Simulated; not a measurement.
Runs of the program on MoW. The structure is orthorhombic, space group Cmmm (No. 65). Conventional cell: a = 3.159 Å, b = 4.469 Å, c = 4.487 Å, α = 90.00°, β = 90.00°, γ = 90.00°. W (site symmetry mmm) is surrounded by 4 W at 2.74 Å and 4 Mo at 2.74 Å. Mo (site symmetry mmm) has 4 Mo at 2.74 Å and 4 W at 2.74 Å as nearest neighbours. The cell comes from a database or a generator and needn't be the stable form of this composition.

| task | level | spin | cutoff (eV) | atoms under strain | q mesh | points for each segment of the path | gap on the mesh (eV) | pressure (GPa) | V0 of scaled cells (Å³/atom) | B0 (GPa) |
| --- | --- | --- | --- | --- | --- | --- | --- | --- | --- | --- |
| equation of state | LDA | off | 420 | - | - | - | - | - | 15.25 | (a) |
| elastic constants | PBEsol | off | 420 | clamped | - | - | none | -5.7 | - | - |
| phonons | PBEsol | off | 420 | - | 2 × 2 × 2 | 8 | none | - | - | - |
| equation of state | r2SCAN | off | 500 | - | - | - | - | - | (b) | 294 |
| band structure | PBEsol | SOC, no magnetisation | 420 | - | - | 14 | none | -5.5 | - | - |

Alike in all rows: potentials or basis built-in PAW; cell as given; k mesh 10 × 10 × 6; smearing fermi-dirac 0.05 eV.

Question: Fill in the values left out.

Answer: (a) 312; (b) 15.79.

Caveats: the PAW data sets come from PBE, with cores solved anew for the run's functional, which leaves a small shift of forces and pressure (some runs); the cell was scaled at fixed shape and fractional positions, which overstates the stiffness of a crystal with free parameters, most of all of layers and chains (some runs); the cell is more than 3 GPa from zero pressure, which shifts response properties (some runs); elastic constants of metals need much finer meshes, so these are rough (some runs); the PAW data sets were made with another functional, which shifts forces and pressure a little (some runs).

A k mesh can miss the band edges, and rows without SOC leave out spin-orbit coupling on Mo, W.

A gap of «none» marks a metal or a gap under the smearing width.

Wall-clock times: PBEsol band structure with spin-orbit coupling (2 atoms), 18 s on 2 threads; PBEsol elastic-constant run (2 atoms), 23 s on 2 threads; r2SCAN equation of state (2 atoms), 28 s on 2 threads; LDA equation of state (2 atoms), 28 s on one thread; PBEsol phonon run, 1.9 min on 2 threads. They ran on AMD EPYC 7R43 (Zen 3) or Intel Xeon at 2.3 GHz. Launch command of the longest: `dft run input.yaml --threads 2 --pin off --max-ram 5632MiB --backend cpu --events-out ev --progress --plain --runs-dir out`. Each time covers all that its run computed. The hosts were shared, and the program was a development build.
